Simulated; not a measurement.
## Ga$_{2}$Se$_{3}$: reading a single point

```xyz
10
Lattice="-3.3131 0.0000 5.7955 2.0608 -6.2976 0.0000 3.3131 0.0000 5.7955" Properties=species:S:1:pos:R:3 pbc="T T T"
Se    0.9047   -5.6219    8.7767
Se   -0.1257   -2.4731    2.8143
Se    0.7189   -5.5948    4.8473
Se   -0.3115   -2.4460    6.7436
Ga   -0.1926   -0.0208    2.8189
Ga    0.8378   -3.1696    8.7721
Ga    0.0000    0.0000    6.7204
Ga    1.0304   -3.1488    4.8705
Se    4.2227   -5.4361    6.7147
Se    3.1923   -2.2873    4.8763
```

Level: r2SCAN, no spin polarisation; 500 eV; 5×4×5 Γ-centred mesh; methfessel-paxton occupations (width 0.1759 eV); the program, fixed geometry.

(1) What does the stress say?

(2) What do density and ELF say about some of the short contacts?

(3) Is there a gap, and of what kind?

(4) What is the formation energy?

(5) Which atom feels the largest force, and which way?

Origin: a database entry at a rescaled volume. Caveats: wide smearing.

Results:

(1) The pressure is 1.8 GPa (compression positive), so with the atoms held at these fractions the cell would first expand. The principal stresses 0.8, 2.0, 2.6 GPa differ, so its shape would change too.

(2) Ga–Se at 2.30 Å: least valence density 0.61 e/Å³ and ELF 0.56 there. These are pseudo-fields; inside the PAW spheres they differ from the all-electron ones.

(3) The gap is 1.73 eV, direct at the points sampled.

(4) -0.70 eV an atom against the elements' usual phases (free molecules for gases, crystals otherwise, with no correction for O₂ or N₂), so it is bound against them; other compounds may still compete. Relaxing would lower it.

(5) The largest is on Ga5 (and as large on other atoms): 0.39 eV/Å, components (0.19, -0.18, 0.29). It makes 172° with the line to a nearest neighbour, Se9 at 2.30 Å, pointing away from it.

Timing: the run behind this (10 atoms in its input) took 3.1 min of wall time on one thread (processor not recorded). The program was a development build.
